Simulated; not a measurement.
## TiSb$_{2}$ in the program, single run

Run with:

```bash
dft run input.yaml --threads 1 --pin off --max-ram 2560MiB --backend cpu --events-out ev --progress --plain --runs-dir out
```

Input:

```yaml
crystal:
  lattice:
    - [-3.379105, 3.379105, 2.949555]
    - [3.379105, -3.379105, 2.949555]
    - [3.379105, 3.379105, -2.949555]
  atoms:
    - { symbol: Sb, position: [0.65159, 0.15159, 0.80318] }
    - { symbol: Sb, position: [0.15159, 0.34841, 0.5] }
    - { symbol: Sb, position: [0.34841, 0.84841, 0.19682] }
    - { symbol: Sb, position: [0.84841, 0.65159, 0.5] }
    - { symbol: Ti, position: [0.25, 0.25, 0.0] }
    - { symbol: Ti, position: [0.75, 0.75, 0.0] }
  symmetry: { detect: false }
kpoints:
  mp_grid: { grid: [4, 4, 4], shift: [0, 0, 0] }
magnetization:
  spin_polarized: false
scf:
  occupations: { method: fermi_dirac }
  algorithm: direct_min
hamiltonian:
  pseudopotentials: { kind: paw }
  xc: pbesol
basis:
  ecutwfc: 420
output:
  forces: true
  stress: true
  eigenvalues: true
```

Origin of the cell: a database entry, scaled a little.

The smearing width isn't typed, so it takes its default of 0.1 eV.

Output (shortened):

```
SCF iter   1: F=—  HF=-30582.800565 eV  Δρ=5.51e-3  dr2=3.10e-2
SCF iter   2: F=—  HF=-30582.800495 eV  Δρ=2.84e-3  dr2=9.47e-3
SCF iter   3: F=—  HF=-30582.796722 eV  Δρ=3.24e-4  dr2=1.66e-4
SCF iter   4: F=—  HF=-30582.796645 eV  Δρ=5.53e-5  dr2=8.15e-6
SCF iter   5: F=—  HF=-30582.796644 eV  Δρ=1.57e-5  dr2=3.88e-7
SCF iter   6: F=-30582.796644 eV  HF=-30582.796644 eV  Δρ=4.19e-6  dr2=2.96e-8
SCF 1 converged in 6 iterations: F = -30582.796644 eV  dr2 = 2.96e-8
SCF converged after 6 iterations
Stability not checked: this state was not tested for a lower state beside it, because a direct minimisation reached the state, and no test of it is asked (direct_minimisation; see scf.lower_state_search)
Free energy (F): -30582.796644 eV
Harris-Foulkes:  -30582.796644 eV  (|F-HF|=3.17e-8)
Internal energy: -30582.724270 eV  (E = F + TS)
E sigma→0 (E₀):  -30582.760457 eV
Entropy (-TS):   -0.072374 eV (-12.062 meV/atom)
Fermi energy:    12.720013 eV
--- Per-component energies (eV) ---
  E_band       = -833.945902
  E_kinetic    = 1376.313910
  E_local      = -7226.172115  (includes V_loc(G=0)·N_el)
  E_nonlocal   = 1480.317224
  E_hartree    = 3246.791507
  E_xc         = -745.116968
  E_vxc        = -632.092159  (∫ρ·V_xc dr)
  E_paw        = -20048.619453  (= ΣΔE_a)
  E_vpaw       = -2325.883783  (= ΣTr[D̂ρ^β])
  E_aug_tail   = 0.000218  (compensation charges beyond the density's cutoff)
  E_ewald      = -8667.844789
  E_core_change = 1.606197  (= ΣΔE_core)
  E_smearing   = -0.072374  (= −TS)
  Σ components = -30582.796644   (vs F -30582.796644, Δ=0.00e0)
--- Forces (eV/Å), atoms counted from 1 ---
  atom   1  Sb     0.068353     0.068353     0.000000
  atom   2  Sb    -0.068353     0.068354     0.000000
  atom   3  Sb    -0.068353    -0.068352    -0.000000
  atom   4  Sb     0.068353    -0.068354    -0.000000
  atom   5  Ti    -0.000000    -0.000002    -0.000002
  atom   6  Ti     0.000000    -0.000002     0.000002
  max |Σ_I F_I| component: 2.63e-6 eV/Å
--- Stress (GPa, compression-positive) ---
       -5.369535       0.000004       0.000000
        0.000004      -5.369536       0.000000
        0.000000       0.000000      -6.068726
  P = ⅓ Tr σ = -5.6026 GPa (-56.026 kbar)
```

Caveats: no moments, though an odd count or open d shells may carry them; no spin-orbit coupling, though heavy elements are present; the k mesh is coarse if the cell is a metal.

It ran for 72 s on 1 thread of Intel(R) Xeon(R) Platinum 8259CL CPU @ 2.50GHz (Skylake/Cascade Lake), on a shared host, peak memory 0.92 GiB, from the program's own first density.
